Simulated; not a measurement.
**NbTe2: convergence with k mesh**

Input of the first run (k mesh 3 × 3 × 1); the others differ in this setting and in those tied to it:

input.yaml

```yaml
crystal:
  lattice:
    - [3.7204640793, 0.0, 0.0]
    - [-1.8602320396, 3.2220164065, 0.0]
    - [0.0, 0.0, 7.1482664684]
  atoms:
    - { symbol: Te, position: [0.3333333333, 0.6666666667, 0.25436777] }
    - { symbol: Te, position: [0.6666666667, 0.3333333333, 0.74563223] }
    - { symbol: Nb, position: [0.0, 0.0, 0.0] }
hamiltonian:
  xc: pbe
  pseudopotentials: { kind: nc }
kpoints:
  mp_grid: { grid: [3, 3, 1] }
scf:
  occupations: { method: fermi_dirac, width: 0.05 }
output:
  forces: true
  stress: true
  eigenvalues: true
```

Potentials or basis: NC.

Run with:

```bash
$ dft run input.yaml --threads 2 --pin off --max-ram 5632MiB --backend cpu --events-out ev --progress --plain --runs-dir out
```

Measurements of this composition are mostly on another form, of space group No. 12.

Hardware: 2 threads of Intel(R) Xeon(R) Processor @ 2.50GHz (Skylake/Cascade Lake) (shared host).

| k mesh | energy less the tightest run, at zero smearing (meV/atom) | pressure (GPa) | largest force (eV/Å) | SCF cycles | CPU time (s) | peak memory (GiB) |
| --- | --- | --- | --- | --- | --- | --- |
| 3 × 3 × 1 | -15.21 | -0.28 | 0.344 | 8 | 6.2 | 0.46 |
| 3 × 3 × 2 | -21.85 | -0.51 | 0.162 | 8 | 8.2 | 0.48 |
| 4 × 4 × 2 | -19.88 | -0.31 | 0.123 | 8 | 10 | 0.5 |
| 5 × 5 × 2 | -4.13 | -0.15 | 0.092 | 8 | 13 | 0.5 |
| 6 × 6 × 3 | -1.30 | -0.28 | 0.107 | 7 | 20 | 0.54 |
| 7 × 7 × 4 | 1.44 | -0.28 | 0.112 | 7 | 31 | 0.58 |
| 9 × 9 × 4 | 0.65 | -0.26 | 0.097 | 7 | 55 | 0.65 |
| 11 × 11 × 5 | 1.38 | -0.18 | 0.081 | 7 | 70 | 0.76 |
| 14 × 14 × 6 | 0.00 | -0.21 | 0.082 | 7 | 120 | 1 |

Against the tightest run, the pressure stays within 0.1 GPa from 4 × 4 × 2 on; the largest force stays within 0.005 eV/Å from 11 × 11 × 5 on. Not settled before the last step: the energy (to 1 meV/atom). Meshes of other sizes hit other points, so gaps and Fermi surfaces needn't settle smoothly. The tightest run that finished is the yardstick and may itself not be fully converged.

Caveat, for the tightest run too: this functional lacks dispersion, which binds the layers, so the pressure and a relaxed spacing across them are unreliable. The run has no spin-orbit coupling, so splittings on Te are missing.
